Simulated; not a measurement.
# InBi (P4/nmm): notebook

Runs on InBi. Level: r2SCAN. Tasks: single point, equation of state.

Program: an electronic-structure code. These are calculated values, not measurements. Logs are shortened: lines on timing, memory, paths and dates and some standing lists are left out, and cuts for length are marked.

## 1. The structure

The structure is tetragonal, space group P4/nmm (No. 129). Conventional cell: a = 4.959 Å, b = 4.959 Å, c = 4.840 Å, α = 90.00°, β = 90.00°, γ = 90.00°. Bi (site symmetry 4mm) is surrounded by 4 In at 3.12 Å. In (site symmetry -4m2) is surrounded by 4 Bi at 3.12 Å and 4 In at 3.51 Å.

## 2. Single point, r2SCAN, 27.97 Å³/atom (volume scaled by 0.94)

Input file input.yaml:

```yaml
crystal:
  lattice:
    - [4.8576695545, 0.0, 0.0]
    - [0.0, 4.8576695545, 0.0]
    - [0.0, 0.0, 4.7408049317]
  atoms:
    - { symbol: Bi, position: [0.5, 0.0, 0.6082] }
    - { symbol: Bi, position: [0.0, 0.5, 0.3918] }
    - { symbol: In, position: [0.5, 0.5, 0.0] }
    - { symbol: In, position: [0.0, 0.0, 0.0] }
hamiltonian:
  xc: r2scan
  pseudopotentials: { kind: paw }
kpoints:
  mp_grid: { grid: [6, 6, 6] }
scf:
  occupations: { method: fermi_dirac, width: 0.05 }
output:
  forces: true
  stress: true
  eigenvalues: true
  write_density: true
  write_potential: true
  elf: true
  volumetric_format: npy
```

Potentials or basis: built-in PAW.

Run with:

```bash
> dft run input.yaml --threads 2 --pin off --max-ram 5120MiB --backend cpu --events-out ev --progress --plain --runs-dir out
```

The log of the run:

```text
Warning: RAYON_NUM_THREADS=2 ignored (pool sized by the plan → 2); use --threads N
Engine: dft, x86_64-unknown-linux-gnu
Pseudopotentials: kind: paw
Pseudopotential: Bi, paw, valence charge 15, recommended cutoff 500 eV (meta_gga), Bi.paw
Pseudopotential: In, paw, valence charge 13, recommended cutoff 500 eV (meta_gga), In.paw
Functional definition: r2SCAN
  parameter k0 = 0.174
  parameter k1 = 0.065
  parameter a1 = 4.9479
  exchange = r2scan_x(k0 = k0, k1 = k1, a1 = a1)
  correlation = r2scan_c
Crystal: 4 atoms, lattice volume = 111.869 Å³
Basis set: ecut = 500 eV, 2881 PW (Γ), exchange–correlation on 144×144×144 points (64 copies of the dense FFT grid, shifted against one another)
Bands: 34, of which v1, the nominal top of the filled ones, is band 28 counted from 1 (27 counted from 0)
Symmetry: 16 space group operations
Space group: P4/nmm (ITA 129), of the structure as read, at distance tolerance 4.8e-5 Å
k-points: 40 of 216
Non-local potential: Bi, projectors of the file, l = 0: 2, l = 1: 2, l = 2: 2, l = 3: 2
Non-local potential: In, projectors of the file, l = 0: 2, l = 1: 2, l = 2: 2, l = 3: 2
PAW form: soft (Blöchl's): semilocal exchange-correlation on the pseudo side does not see the compensation charge
PAW frozen core: Bi, regenerated for the run's functional (the file was generated under x = pbe(κ = 0.804, μ = 0.2195149727645171), c = pbe(β = 0.06672455060314922))
PAW frozen core: In, regenerated for the run's functional (the file was generated under x = pbe(κ = 0.804, μ = 0.2195149727645171), c = pbe(β = 0.06672455060314922))
PAW one-centre angular grid: Bi, 590 points (default); XC on 160 Gauss nodes
PAW one-centre angular grid: In, 590 points (default); XC on 289 of its mesh's 2783 points in the sphere
Initial density: superposition of atomic densities (neutral atoms: chi_scale 0, normalization atom), corrected by the library's trained network
Initial wavefunctions: pseudopotential atomic-orbital guess
Functional: x = r2scan, c = r2scan; τ floored in thin density (d = 2e-4 eV/Å³)
SCF iter   1: F=—  HF=-36045.681970 eV  |F-HF|=—  |Δ(HF+E_count)|=         —  Δρ=6.63e-3  dr2=4.45e-2  dr2_τ=6.34e-3  ethr=1.77e-3  ⟨swp⟩=8.0  Hψ=6092  notcnv=0
preconditioner: auto → Kerker (q_TF=auto, 2.431 Å⁻¹)  [metal: Δε(μ)=0.116 eV  Ē_g=18.518 eV  σ=0.050 eV  W_gap=0.46  n_scr=26 (ndim 8)  ℏωp=26.3 eV  f_vac=0.000  D(μ)=0.67/eV (n_scr^D=0)]
SCF iter   2: F=—  HF=-36045.712762 eV  |F-HF|=—  |Δ(HF+E_count)|=   3.08e-2  Δρ=3.64e-3  dr2=1.85e-2  dr2_τ=2.51e-4  ethr=7.94e-5  ⟨swp⟩=2.0  Hψ=2217  notcnv=0  defer=43
SCF iter   3: F=—  HF=-36045.713075 eV  |F-HF|=—  |Δ(HF+E_count)|=   3.13e-4  Δρ=8.49e-4  dr2=1.68e-3  dr2_τ=2.85e-5  ethr=3.31e-5  ⟨swp⟩=3.0  Hψ=2600  notcnv=0  defer=43
SCF iter   4: F=—  HF=-36045.713274 eV  |F-HF|=—  |Δ(HF+E_count)|=   1.99e-4  Δρ=2.34e-4  dr2=1.02e-4  dr2_τ=9.97e-7  ethr=3.01e-6  ⟨swp⟩=2.0  Hψ=1619  notcnv=0  defer=43
SCF iter   5: F=—  HF=-36045.713309 eV  |F-HF|=—  |Δ(HF+E_count)|=   3.55e-5  Δρ=4.72e-5  dr2=3.69e-6  dr2_τ=7.74e-8  ethr=1.81e-7  ⟨swp⟩=2.0  Hψ=1639  notcnv=0  defer=43
SCF iter   6: F=—  HF=-36045.713271 eV  |F-HF|=—  |Δ(HF+E_count)|=   3.77e-5  Δρ=1.67e-5  dr2=4.46e-7  dr2_τ=6.40e-9  ethr=6.59e-9  ⟨swp⟩=3.0  Hψ=2473  notcnv=0  defer=43
SCF iter   7: F=-36045.713272 eV  HF=-36045.713272 eV  |F-HF|=2.24e-8  |Δ(HF+E_count)|=   3.25e-7  Δρ=4.83e-6  dr2=3.43e-8  dr2_τ=5.10e-10  ethr=1.79e-10  ⟨swp⟩=14.7  Hψ=10955  notcnv=0
SCF 1 converged in 7 iterations: F = -36045.713272 eV  dr2 = 3.43e-8
SCF converged after 7 iterations
Free energy (F): -36045.713272 eV
Harris-Foulkes:  -36045.713272 eV  (|F-HF|=2.24e-8)
Internal energy: -36045.707754 eV  (E = F + TS)
E sigma→0 (E₀):  -36045.710513 eV
Entropy (-TS):   -0.005518 eV (-1.380 meV/atom)
Fermi energy:    11.147477 eV
--- Per-component energies (eV) ---
  E_band       = -228.009516
  E_kinetic    = 1089.958511
  E_local      = -4998.323528  (includes V_loc(G=0)·N_el)
  E_nonlocal   = 1854.990453
  E_hartree    = 1763.965787
  E_xc         = -685.953133
  E_vxc        = -529.691417  (∫ρ·V_xc dr)
  E_paw        = -29741.681633  (= ΣΔE_a)
  E_vpaw       = -1209.657640  (= ΣTr[D̂ρ^β])
  E_aug_tail   = -0.000532  (compensation charges beyond the density's cutoff)
  E_vtau       = 36.783621  (kinetic-family band-sum trace: ∫τ·v_τ [+ j·A + Jᵃ·Aᵃ] dr)
  E_ewald      = -5332.345866
  E_core_change = 3.682186  (= ΣΔE_core)
  E_smearing   = -0.005518  (= −TS)
  E_closure    = 0.000000  (closes the sum)
  Σ components = -36045.713272   (vs F -36045.713272, Δ=0.00e0)
--- Forces (eV/Å), atoms counted from 1 ---
  atom   1  Bi     0.00000000     0.00000000     0.04942640
  atom   2  Bi     0.00000000     0.00000000    -0.04942640
  atom   3  In     0.00000000     0.00000000     0.00000000
  atom   4  In     0.00000000     0.00000000    -0.00000000
  max |Σ_I F_I| component: 2.08e-17 eV/Å
--- Stress (GPa, compression-positive) ---
        4.432271       0.000000       0.000000
        0.000000       4.432271       0.000000
        0.000000       0.000000       4.806112
  P = ⅓ Tr σ = 4.5569 GPa (45.569 kbar)
--- Band table (eV; the first three rows and the last of 40) ---
  k-point 0: bands = ["-12.2797", "-12.2580", "-12.2039", "-12.2039", "-12.2035", "-12.2035", "-12.1962", "-12.1840", "-12.1738", "-12.1234", "-4.1758", "-4.1612", "-4.0509", "-4.0239", "-4.0239", "-3.9326", "-3.9326", "-3.8947", "-3.8816", "-3.7623", "-1.8972", "1.3094", "6.5634", "7.3577", "7.3577", "8.5154", "8.8761", "12.2528", "12.2934", "12.2934", "14.7021", "14.7021", "14.9624", "15.3632"]
  k-point 1: bands = ["-12.2792", "-12.2573", "-12.2045", "-12.2045", "-12.2031", "-12.2031", "-12.1945", "-12.1843", "-12.1720", "-12.1238", "-4.1755", "-4.1614", "-4.0467", "-4.0304", "-4.0304", "-3.9349", "-3.9349", "-3.8915", "-3.8817", "-3.7623", "-1.7452", "1.1423", "5.7484", "7.5907", "7.5907", "8.6265", "10.0578", "11.7252", "11.8938", "11.8938", "14.0284", "14.4373", "14.4373", "16.1409"]
  k-point 2: bands = ["-12.2781", "-12.2559", "-12.2052", "-12.2052", "-12.2028", "-12.2028", "-12.1912", "-12.1848", "-12.1686", "-12.1247", "-4.1738", "-4.1617", "-4.0434", "-4.0434", "-4.0393", "-3.9395", "-3.9395", "-3.8850", "-3.8820", "-3.7622", "-1.3423", "0.6682", "4.9366", "8.2591", "8.2591", "8.8986", "10.3576", "10.7399", "10.7399", "12.7774", "12.7889", "14.7102", "14.7102", "16.6667"]
  k-point 39: bands = ["-12.2252", "-12.2252", "-12.2137", "-12.2137", "-12.2105", "-12.2105", "-12.2031", "-12.2031", "-12.1549", "-12.1549", "-4.1633", "-4.1633", "-4.0746", "-4.0746", "-3.9669", "-3.9669", "-3.9200", "-3.9200", "-3.8560", "-3.8560", "0.4098", "0.4098", "5.9778", "5.9778", "6.5472", "6.5472", "7.0445", "7.0445", "16.0377", "16.0377", "17.6658", "17.6658", "18.7617", "18.7617"]
```

It took 5.9 s on 2 threads of INTEL XEON PLATINUM 8581C at 2.30GHz (Emerald Rapids), shared host; peak memory 0.72 GiB.

Results:

```yaml
Free_energy: -36045.7133 eV
Pressure: 4.6 GPa
Largest_force: 0.049 eV/Å
Band_gap_on_the_k_mesh: none (metal or under the smearing width)
```

Caveat: spin-orbit coupling is left out, which moves the levels of the heavy elements; the PAW data sets come from PBE, with cores solved anew for the run's functional, which leaves a small shift of forces and pressure.

## 3. Single point, r2SCAN, 28.56 Å³/atom (volume scaled by 0.96)

Edit input.yaml of step 2 so:

```diff
@@ -2,5 +2,5 @@
   lattice:
-    - [4.8576695545, 0.0, 0.0]
-    - [0.0, 4.8576695545, 0.0]
-    - [0.0, 0.0, 4.7408049317]
+    - [4.8918796222, 0.0, 0.0]
+    - [0.0, 4.8918796222, 0.0]
+    - [0.0, 0.0, 4.774191982]
   atoms:
@@ -21,5 +21 @@
   eigenvalues: true
-  write_density: true
-  write_potential: true
-  elf: true
-  volumetric_format: npy
```

Potentials or basis: built-in PAW.

Run with:

```bash
> dft run input.yaml --threads 2 --pin off --max-ram 5120MiB --backend cpu --events-out ev --progress --plain --runs-dir out
```

Run time: 5 s. Hardware: 2 threads of INTEL XEON PLATINUM 8581C at 2.30GHz (Emerald Rapids), shared host; peak memory 0.72 GiB.

It converged, with:

| Quantity | Value |
| --- | --- |
| Free energy | -36045.7705 eV |
| Pressure | 3.2 GPa |
| Largest force | 0.124 eV/Å |
| Band gap on the k mesh | none (metal or under the smearing width) |

Caveat: spin-orbit coupling is left out, which moves the levels of the heavy elements; the PAW data sets come from PBE, with cores solved anew for the run's functional, which leaves a small shift of forces and pressure.

## 4. Single point, r2SCAN, 29.16 Å³/atom (volume scaled by 0.98)

Edit input.yaml of step 3 so:

```diff
@@ -2,5 +2,5 @@
   lattice:
-    - [4.8918796222, 0.0, 0.0]
-    - [0.0, 4.8918796222, 0.0]
-    - [0.0, 0.0, 4.774191982]
+    - [4.9256177891, 0.0, 0.0]
+    - [0.0, 4.9256177891, 0.0]
+    - [0.0, 0.0, 4.8071184844]
   atoms:
```

Run with:

```bash
> dft run input.yaml --threads 2 --pin off --max-ram 5120MiB --backend cpu --events-out ev --progress --plain --runs-dir out
```

It took 5 s on 2 threads of INTEL XEON PLATINUM 8581C at 2.30GHz (Emerald Rapids), shared host; peak memory 0.72 GiB.

The run converged. Its results:

```yaml
Free_energy: -36045.8084 eV
Pressure: 1.9 GPa
Largest_force: 0.191 eV/Å
Band_gap_on_the_k_mesh: none (metal or under the smearing width)
```

Caveat: spin-orbit coupling is left out, which moves the levels of the heavy elements; the PAW data sets come from PBE, with cores solved anew for the run's functional, which leaves a small shift of forces and pressure.

## 5. Single point, r2SCAN, 29.75 Å³/atom

Edit input.yaml of step 4 so:

```diff
@@ -2,5 +2,5 @@
   lattice:
-    - [4.9256177891, 0.0, 0.0]
-    - [0.0, 4.9256177891, 0.0]
-    - [0.0, 0.0, 4.8071184844]
+    - [4.9589, 0.0, 0.0]
+    - [0.0, 4.9589, 0.0]
+    - [0.0, 0.0, 4.8396]
   atoms:
```

Run with:

```bash
> dft run input.yaml --threads 2 --pin off --max-ram 5120MiB --backend cpu --events-out ev --progress --plain --runs-dir out
```

It took 5.4 s on 2 threads of INTEL XEON PLATINUM 8581C at 2.30GHz (Emerald Rapids), shared host; peak memory 0.79 GiB.

Results (log left out):

```
Free energy            : -36045.8289 eV
Pressure               : 0.8 GPa
Largest force          : 0.253 eV/Å
Band gap on the k mesh : none (metal or under the smearing width)
```

Caveat: spin-orbit coupling is left out, which moves the levels of the heavy elements; the PAW data sets come from PBE, with cores solved anew for the run's functional, which leaves a small shift of forces and pressure.

## 6. Single point, r2SCAN, 30.35 Å³/atom (volume scaled by 1.02)

Edit input.yaml of step 5 so:

```diff
@@ -2,5 +2,5 @@
   lattice:
-    - [4.9589, 0.0, 0.0]
-    - [0.0, 4.9589, 0.0]
-    - [0.0, 0.0, 4.8396]
+    - [4.9917413544, 0.0, 0.0]
+    - [0.0, 4.9917413544, 0.0]
+    - [0.0, 0.0, 4.8716512652]
   atoms:
```

Potentials or basis: built-in PAW.

Run with:

```bash
> dft run input.yaml --threads 2 --pin off --max-ram 5120MiB --backend cpu --events-out ev --progress --plain --runs-dir out
```

Run time: 5.5 s. Hardware: 2 threads of INTEL XEON PLATINUM 8581C at 2.30GHz (Emerald Rapids), shared host; peak memory 0.79 GiB.

Results (log left out):

```
Free energy            : -36045.8341 eV
Pressure               : -0.1 GPa
Largest force          : 0.308 eV/Å
Band gap on the k mesh : none (metal or under the smearing width)
```

Caveat: spin-orbit coupling is left out, which moves the levels of the heavy elements; the PAW data sets come from PBE, with cores solved anew for the run's functional, which leaves a small shift of forces and pressure.

## 7. Single point, r2SCAN, 30.94 Å³/atom (volume scaled by 1.04)

Edit input.yaml of step 6 so:

```diff
@@ -2,5 +2,5 @@
   lattice:
-    - [4.9917413544, 0.0, 0.0]
-    - [0.0, 4.9917413544, 0.0]
-    - [0.0, 0.0, 4.8716512652]
+    - [5.0241561676, 0.0, 0.0]
+    - [0.0, 5.0241561676, 0.0]
+    - [0.0, 0.0, 4.9032862507]
   atoms:
@@ -21 +21,5 @@
   eigenvalues: true
+  write_density: true
+  write_potential: true
+  elf: true
+  volumetric_format: npy
```

Run with:

```bash
> dft run input.yaml --threads 2 --pin off --max-ram 5120MiB --backend cpu --events-out ev --progress --plain --runs-dir out
```

Wall time 6.7 s (2 threads of INTEL XEON PLATINUM 8581C at 2.30GHz (Emerald Rapids), shared host); peak memory 0.78 GiB.

It converged, with:

* Free energy: -36045.8256 eV
* Pressure: -1.0 GPa
* Largest force: 0.359 eV/Å
* Band gap on the k mesh: none (metal or under the smearing width)

Caveat: spin-orbit coupling is left out, which moves the levels of the heavy elements; the PAW data sets come from PBE, with cores solved anew for the run's functional, which leaves a small shift of forces and pressure.

## 8. Single point, r2SCAN, 31.54 Å³/atom (volume scaled by 1.06)

Edit input.yaml of step 7 so:

```diff
@@ -2,5 +2,5 @@
   lattice:
-    - [5.0241561676, 0.0, 0.0]
-    - [0.0, 5.0241561676, 0.0]
-    - [0.0, 0.0, 4.9032862507]
+    - [5.0561580251, 0.0, 0.0]
+    - [0.0, 5.0561580251, 0.0]
+    - [0.0, 0.0, 4.9345182154]
   atoms:
@@ -21,5 +21 @@
   eigenvalues: true
-  write_density: true
-  write_potential: true
-  elf: true
-  volumetric_format: npy
```

Run with:

```bash
> dft run input.yaml --threads 2 --pin off --max-ram 5120MiB --backend cpu --events-out ev --progress --plain --runs-dir out
```

Run time: 5.6 s. Hardware: 2 threads of INTEL XEON PLATINUM 8581C at 2.30GHz (Emerald Rapids), shared host; peak memory 0.78 GiB.

The run converged. Its results:

```
Free energy            : -36045.8049 eV
Pressure               : -1.8 GPa
Largest force          : 0.405 eV/Å
Band gap on the k mesh : none (metal or under the smearing width)
```

Caveat: spin-orbit coupling is left out, which moves the levels of the heavy elements; the PAW data sets come from PBE, with cores solved anew for the run's functional, which leaves a small shift of forces and pressure.

## 9. Equation of state, r2SCAN

Potentials or basis: built-in PAW.

No new run: the results of the series are fitted here.

What came out:

| Quantity | Value |
| --- | --- |
| Equilibrium volume | 30.26 Å³/atom |
| Bulk modulus at fixed shape and positions | 48 GPa |
| Pressure derivative of the bulk modulus | 4.9 |

Energy against volume, from the lowest point:
```tsv
volume (Å³/atom)	energy (meV/atom)
27.967	30.21
28.562	15.90
29.157	6.44
29.752	1.30
30.347	0.00
30.942	2.13
31.537	7.32
```

Caveat: the cell was scaled at fixed shape and fractional positions, which overstates the stiffness of a crystal with free parameters, most of all of layers and chains; the PAW data sets were made with another functional, which shifts forces and pressure a little; spin-orbit coupling is left out, which moves the levels of the heavy elements.
